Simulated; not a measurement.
## CdTe: energy less free atoms and pressure against volume scale

Results calculated with an electronic-structure code, not measured. Periodic Kohn-Sham DFT of a crystal at fixed atoms, scaled to volume_scale times the given cell; pressure positive in compression, energy less spherical unpolarised free atoms, largest_vzz the field gradient of largest size among the nuclei.

The cell before it is scaled or strained (space group P6_3mc, No. 186):
```
cell vectors (Å)
   4.6333     0.0000     0.0000
  -2.3166     4.0125     0.0000
   0.0000     0.0000     7.6024
atoms (fractions of the cell vectors)
Cd  0.33333  0.66667  0.00036
Cd  0.66667  0.33333  0.50036
Te  0.33333  0.66667  0.37464
Te  0.66667  0.33333  0.87464
```

Settings of every row: method all-electron LAPW; functional PBE; relativity scalar; k mesh 8x8x4; filling fermi-dirac; smearing width 0.01 eV; basis error target 0.5 meV/atom; nucleus gaussian.

Atom start moment: 0 on all atoms.

Limits: no spin-orbit coupling on heavy atoms; the cell comes from a prototype or a list of computed structures and needn't be the stable phase.

| row | volume scale | V (Å³/atom) | energy less free atoms (eV/atom) | pressure (GPa) |
| --- | --- | --- | --- | --- |
| 1 | 0.94 | 33.214 | -2.3647 | 3.802 |
| 2 | 0.96 | 33.921 | -2.3791 | 2.754 |
| 3 | 0.98 | 34.628 | -2.3892 | 1.817 |
| 4 | 0.99 | 34.981 | -2.3927 | 1.387 |
| 5 | 1 | 35.334 | -2.3953 | 0.981 |
| 6 | 1.01 | 35.688 | -2.397 | 0.596 |
| 7 | 1.02 | 36.041 | ? | ? |
| 8 | 1.04 | 36.748 | -2.3975 | -0.436 |
| 9 | 1.06 | 37.454 | -2.3942 | -1.033 |

Question: what energy less free atoms and pressure should row 7 give?

Worked fit of energy less free atoms. Take u = (V_r/V)^(2/3) − 1 with V_r = 35.157 Å³ an atom, which is twice the finite (Eulerian) strain; such expansions in the strain, on which the Birch-Murnaghan equation of state is built, carry the rest volume and the bulk modulus. The shown rows have u = 0.03863, 0.02415, 0.01016, 0.00335, -0.00334, -0.00994, -0.02908, -0.04132. Least squares give energy less free atoms = −2.39411 + 0.3935 × u + 9.491 × u² eV/atom; a straight line predicts inner rows, each left out in turn, worse (root mean square 0.005 against 6.2e-05 eV/atom). The rows lie off it by 0.0000, 0.0000, -0.0001, 0.0000, 0.0000, 0.0001, 0.0000, 0.0000. Its lowest point lies at u = -0.0207, or V = 36.28 Å³ an atom, and the curvature there gives the bulk modulus at fixed shape and fractions, B = (4/9)(1 + u)² E″(u)/V = 35.7 GPa. Letting shape and atoms relax would as a rule lower it, by much in layered, chain or molecular crystals. The withheld row has u = -0.01642, so the fit gives −2.39411 + 0.3935 × (-0.01642) + 9.491 × (-0.01642)² = -2.3980 eV/atom.

The calculation gave -2.398 eV/atom. The fit meets it to the printed digit.

Worked fit of pressure. Take u = (V_r/V)^(2/3) − 1 with V_r = 35.157 Å³ an atom, which is twice the finite (Eulerian) strain; such expansions in the strain, on which the Birch-Murnaghan equation of state is built, carry the rest volume and the bulk modulus. The shown rows have u = 0.03863, 0.02415, 0.01016, 0.00335, -0.00334, -0.00994, -0.02908, -0.04132. Least squares give pressure = 1.1818 + 60.687 × u + 178.45 × u² + 167 × u³ GPa; a parabola predicts inner rows, each left out in turn, worse (root mean square 0.0025 against 0.00022 GPa). All shown rows lie on it to the printed digit. The pressure vanishes at u = -0.0207, or V = 36.28 Å³ an atom, and there the bulk modulus at fixed shape and fractions is B = −V dP/dV = (2/3)(1 + u) dP/du = 34.9 GPa. Letting shape and atoms relax would as a rule lower it, by much in layered, chain or molecular crystals. The withheld row has u = -0.01642, so the fit gives 1.1818 + 60.687 × (-0.01642) + 178.45 × (-0.01642)² + 167 × (-0.01642)³ = 0.233 GPa.

The calculation gave 0.233 GPa. The fit meets it to the printed digit.

Cost: 9 timed runs behind this (inputs of 4 atoms) took 57 s to 2.7 min of wall time each (median 2.5 min), on one thread of various Arm Neoverse and Intel Xeon processors. Launch command: `dft run input.yaml --threads 1 --pin off --max-ram 4096MiB --backend cpu --events-out ev --progress --plain --runs-dir out`. The hosts were shared, and the program was a development build.
